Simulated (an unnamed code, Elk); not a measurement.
**Core levels of AgI**

```
Ag I
1.0
     0.00000    3.23650    3.23650
     3.23650    0.00000    3.23650
     3.23650    3.23650    0.00000
Ag I
1 1
Direct
  0.00000 0.00000 0.00000
  0.75000 0.75000 0.75000
```

Atom numbers follow the list: Ag1, I2.

The cell is COD entry 9008829, as deposited and not checked against the literature; nothing was relaxed. It differs from other determinations.

Method: DFT, PBE, all-electron APW+lo, Dirac cores, scalar-relativistic bands (Elk 11.2.3 with local patches).

The runs use a Γ-centred 7×7×7 k mesh, Fermi–Dirac smearing of 0.0136 eV, R·Kmax = 8 on the mean sphere radius, lmax = 10, no spin polarisation; the unnamed code's LAPW agrees with Elk's plain run of this crystal within 0.15 eV in the gap (where the two part, Elk's levels and gaps are left out).

Levels are Kohn–Sham eigenvalues in eV below the valence-band top. Cores are solved by the Dirac equation on point nuclei, without Breit or QED terms; the bands are scalar-relativistic. These are initial-state values: measured binding energies are usually larger (except deep s levels of the heaviest atoms), while splittings and shifts carry over better.

Ag1 (sphere radius 2.44 bohr, 45.57 e inside): 1s 25311.8, 2s 3722.3, 2p1/2 3458.7, 2p3/2 3283.4, 3s 678.91, 3p1/2 574.08, 3p3/2 543.14, 3d3/2 357.62, 3d5/2 351.38
I2 (sphere radius 2.44 bohr, 50.45 e inside): 1s 32955.8, 2s 5085.6, 2p1/2 4771.0, 2p3/2 4472.3, 3s 1022.21, 3p1/2 892.20, 3p3/2 835.98, 3d3/2 607.02, 3d5/2 595.20, 4s 175.05, 4p1/2 129.69, 4p3/2 118.75

Q: What are the spin–orbit splittings of the core shells of I2?

A: 2p 298.7 eV, 3p 56.2 eV, 3d 11.8 eV, 4p 10.9 eV.

Shifts from these values (positive: deeper below the valence-band top) under changes of the run:

```json
{"change": "volume scaled by 1.06", "Ag1 1s (eV)": "-0.21", "Ag1 3d5/2 (eV)": "-0.23", "I2 1s (eV)": "-0.18", "I2 4p3/2 (eV)": "-0.20"}
{"change": "volume scaled by 0.97", "Ag1 1s (eV)": "+0.12", "Ag1 3d5/2 (eV)": "+0.13", "I2 1s (eV)": "+0.10", "I2 4p3/2 (eV)": "+0.11"}
{"change": "volume scaled by 1.03", "Ag1 1s (eV)": "-0.11", "Ag1 3d5/2 (eV)": "-0.12", "I2 1s (eV)": "-0.09", "I2 4p3/2 (eV)": "-0.10"}
{"change": "volume scaled by 0.9405", "Ag1 1s (eV)": "+0.25", "Ag1 3d5/2 (eV)": "+0.27", "I2 1s (eV)": "+0.20", "I2 4p3/2 (eV)": "+0.22"}
{"change": "functional revPBE", "Ag1 1s (eV)": "+1.04", "Ag1 3d5/2 (eV)": "-0.06", "I2 1s (eV)": "+1.17", "I2 4p3/2 (eV)": "+0.01"}
{"change": "functional LDA", "Ag1 1s (eV)": "-31.60", "Ag1 3d5/2 (eV)": "+0.25", "I2 1s (eV)": "-36.77", "I2 4p3/2 (eV)": "-0.37"}
```

Wall times with 2 atoms in the input: unnamed code, 31 s, on one thread of Arm Neoverse N1 or Intel Xeon Platinum 8259CL (Skylake/Cascade Lake), where recorded. The times give a sense of scale. Some hosts were shared, and the unnamed code was a development build.
